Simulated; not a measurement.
# CsH: a single-point run

The task is a single-point run on CsH. The structure is shown as the input types it.

Method: density functional or hybrid calculation with the settings of its input, plane waves (as first typed).

5 further runs of the same task are left out: 5 that didn't finish.

**1. The system as given**

Symmetry: Fm-3m, No. 225, cubic system. Conventional cell: a = 6.378 Å, b = 6.378 Å, c = 6.378 Å, α = 90.00°, β = 90.00°, γ = 90.00°. Cs (site symmetry m-3m) has 6 H at 3.19 Å as nearest neighbours. H (site symmetry m-3m) is surrounded by 6 Cs at 3.19 Å.

Structure file:

```cif
data_structure
_symmetry_space_group_name_H-M 'Fm-3m'
_symmetry_Int_Tables_number 225
_cell_length_a 6.3784
_cell_length_b 6.3784
_cell_length_c 6.3784
_cell_angle_alpha 90.000
_cell_angle_beta 90.000
_cell_angle_gamma 90.000
_cell_volume 259.50
loop_
_atom_site_label
_atom_site_type_symbol
_atom_site_symmetry_multiplicity
_atom_site_Wyckoff_symbol
_atom_site_fract_x
_atom_site_fract_y
_atom_site_fract_z
_atom_site_occupancy
Cs1 Cs 4 a 0.00000 0.00000 0.00000 1
H1 H 4 b 0.50000 0.00000 0.00000 1
```

**2. Running it**

Input file input.yaml:

```yaml
crystal:
  lattice:
    - [0.0, 3.1892011697, 3.1892011697]
    - [3.1892011697, 0.0, 3.1892011697]
    - [3.1892011697, 3.1892011697, 0.0]
  atoms:
    - { symbol: Cs, position: [0.0, 0.0, 0.0] }
    - { symbol: H, position: [0.5, 0.5, 0.5] }
kpoints:
  mp_grid: { grid: [1, 1, 1] }
hamiltonian:
  xc: pbe
scf:
  occupations: { method: fixed }
  n_extra_bands: 4
output:
  forces: true
  stress: true
  eigenvalues: true
```

Run with:

```console
dft run input.yaml --threads 4 --pin off --max-ram 3686MiB --backend cpu --events-out ev --progress --plain --runs-dir out
```

Q: Will this input give a usable result? If not, why, and what should change?

The run converged and reported no error. Convergence says nothing about whether the input makes sense.

Look at the input: kpoints.mp_grid.grid is [1, 1, 1]. Band dispersion is ignored when only one k-point is used.

To check: set kpoints.mp_grid.grid to [6, 6, 6].

Of two timed runs behind this (inputs of 2 atoms), the shorter took 0.26 s of wall time and the longer 0.39 s, on 4 threads of Arm Neoverse V1. Of these: PBE single point, 0.39 s. The hosts were shared, so the times are rough. The program was a development build.
